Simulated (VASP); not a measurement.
## GaP: relaxation of cell and atoms with PBEsol

GaP:

```xyz
4
Lattice="3.8417 0.0000 0.0000 -1.9209 3.3270 0.0000 0.0000 0.0000 6.3329" Properties=species:S:1:pos:R:3 pbc="T T T"
Ga    0.0000    2.2180    0.0003
Ga    1.9209    1.1090    3.1668
P     0.0000    2.2180    2.3682
P     1.9209    1.1090    5.5346
```

Measurements of this composition are mostly on another form, of space group No. 216.

- Program: VASP 6.6.1
- Task: relaxation of cell and atoms
- Functional: PBEsol
- Potentials or basis: VASP PAW PBE potentials, release 64 (Ga_d, P)
- Cutoff: 600 eV
- k mesh: 8 × 8 × 4
- Occupations: fermi-dirac, width 0.05 eV
- Spin: no spin polarisation
- Further INCAR settings: ALGO = Normal; EDIFF = 1e-06; IBRION = 2; EDIFFG = -0.005; NSW = 60; ISIF = 3

```yaml
Relaxed_volume: 20.08 Å³/atom
Relaxed_cell: a = 3.832 Å, b = 3.832 Å, c = 6.316 Å, α = 90.00°, β = 90.00°, γ = 120.00°
Space_group_after_relaxing_to_0.05_Å: P6_3mc (No. 186)
Energy_gained_by_relaxing: 0.3 meV/atom
Ionic_steps: 6
Pressure_after_relaxing: 0.0 GPa
Band_gap_on_the_k_mesh: 1.29 eV, direct
```

Step by step:
```
step  energy change (eV)  largest force (eV/Å)  pressure (GPa)  volume (Å³)
   1              0.0000                0.0029           -0.78        80.94
   2             -0.0004                0.0035            0.52        79.80
   3             -0.0013                0.0001           -0.04        80.36
   4             -0.0013                0.0005            0.04        80.31
   5             -0.0013                0.0002           -0.05        80.33
   6             -0.0013                0.0006            0.00        80.33
```

Final structure:
```
CELL_PARAMETERS angstrom
3.83222 0.00000 0.00000
-1.91611 3.31880 0.00000
0.00000 0.00000 6.31615
ATOMIC_POSITIONS crystal
Ga 0.33333 0.66667 0.00005
Ga 0.66667 0.33333 0.50005
P 0.33333 0.66667 0.37395
P 0.66667 0.33333 0.87395
```

Levels at points of the mesh, in eV from the valence-band top:
```tsv
k point	band 15	band 16	band 17	band 18	band 19	band 20	band 21	band 22
(0.00, 0.00, 0.00)	-1.27	-0.19	0.00	0.00	1.29	1.83	3.58	3.58
(0.50, 0.00, 0.00)	-4.30	-2.81	-2.55	-1.23	1.40	2.82	3.70	4.56
(0.00, 0.00, 0.50)	-0.72	-0.72	-0.72	-0.72	2.08	2.08	4.35	4.35
(0.50, 0.00, 0.50)	-2.23	-2.23	-2.15	-2.15	1.59	1.59	2.92	2.92
```

Run time: 5.2 min on 1 thread of Intel(R) Xeon(R) Platinum 8375C CPU @ 2.90GHz (Ice Lake) (shared host), peak memory 0.26 GiB.

Caveat: the PAW data sets were made with another functional, which shifts forces and pressure a little. A k mesh can miss the band edges.
